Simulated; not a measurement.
## Notes on CaGaSiH

```
CELL_PARAMETERS angstrom
4.08380 0.00000 0.00000
-2.04190 3.53667 0.00000
0.00000 0.00000 4.75429
ATOMIC_POSITIONS crystal
H 0.66670 0.33330 0.92500
Si 0.33330 0.66670 0.43370
Ga 0.66670 0.33330 0.55680
Ca 0.00000 0.00000 0.00000
```

Method: PBE, no spin polarisation; PAW, plane waves to 420 eV, 7×7×6 Γ-centred mesh, methfessel-paxton occupations (width 0.0108 eV), atoms fixed.

Q: What is the band gap?

A: The gap is 0.26 eV, indirect (the least direct gap found is 1.32 eV).

Q: Are the atoms at rest?

A: Nearly at rest: the largest force is 0.043 eV/Å.

Q: Is it stable against the elements?

A: -0.37 eV an atom against the elements' usual phases (free molecules for gases, crystals otherwise, with no correction for O₂ or N₂), so it is bound against them; other compounds may still compete. Relaxing would lower it.

Q: What do density and ELF say about some of the short contacts?

A: H–Ga at 1.75 Å: least valence density 0.53 e/Å³ and ELF 0.42 there. Ca–H at 2.38 Å: least valence density 0.14 e/Å³ and ELF 0.07 there, a closed-shell (ionic or weak) contact. These are pseudo-fields; inside the PAW spheres they differ from the all-electron ones.

Origin: a database entry at a rescaled volume.

The run behind this (4 atoms in its input) needed 45 s of wall time on one thread (processor not recorded). The program was a development build.
